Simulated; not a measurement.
A 6-atom cell of BiOBr started from a crystallographic database, relaxed with r2SCAN+rVV10: space group P4/nmm (No. 129), tetragonal; a = 3.919 Å, c = 8.159 Å in the conventional setting, 20.89 Å³ an atom. Bi has 4 O at 2.32 Å and 4 Br at 3.18 Å; Br has 4 Bi at 3.18 Å; O has 4 Bi at 2.32 Å. The primitive cell holds 6 atoms in 125.33 Å³. (Simulation; spin polarisation is off.)

Computed values: PBE gives a gap of 2.17 eV and PBE0 (25 % exact exchange) 3.72 eV; one over PBE's mean ε∞ is 0.152. HSE06 (4×4×2) gives a least gap of 3.04 eV and a least direct gap of 3.30 eV.

What is the density?
The cell holds 2 Bi, 2 Br, 2 O: M = 2×208.980 + 2×79.904 + 2×15.999 = 609.77 u in V = 125.33 Å³. ρ = 1.66054 × M/V = 1.66054 × 609.77/125.33 = 8.079 g/cm³, for the static r2SCAN+rVV10 lattice.

Taking the gap as linear in the share of unscreened exchange, estimate the gap of the hybrid whose share is 1/ε∞.
The slope is (3.72 − 2.17)/0.25 = 6.20 eV per unit share, so E_g ≈ 2.17 + 6.20 × 0.152 = 3.11 eV. The run with that share gives 3.09 eV (4×4×2 mesh), -0.02 eV from the straight line.

At what wavelength does absorption set in by HSE06, excitons left aside?
λ = 1239.84 eV nm/E: 408 nm for the least gap, where it needs phonons and is weak, and 376 nm for direct transitions.

Spin-orbit coupling is left out; in compounds of Pb, Bi, Tl or Hg it can lower a gap by up to about 1 eV, split its edges or invert the bands.

The meshes of the hybrids are coarse, so their gaps aren't converged to the digits shown.

Time and hardware: 8 timed runs behind this (inputs of 6 atoms) took 3.1 to 74 s of wall time each (median 30 s), on 2 threads of AMD EPYC 7R13 (Zen 3), plus one NVIDIA H100 GPU for 3 of the runs. Among them: PBE band structure, 5.8 s on 2 threads; r2SCAN+rVV10 relaxation, 74 s on 2 threads. The times give a sense of scale, and aren't a controlled comparison. The hosts were shared with other jobs. The program was a development build.
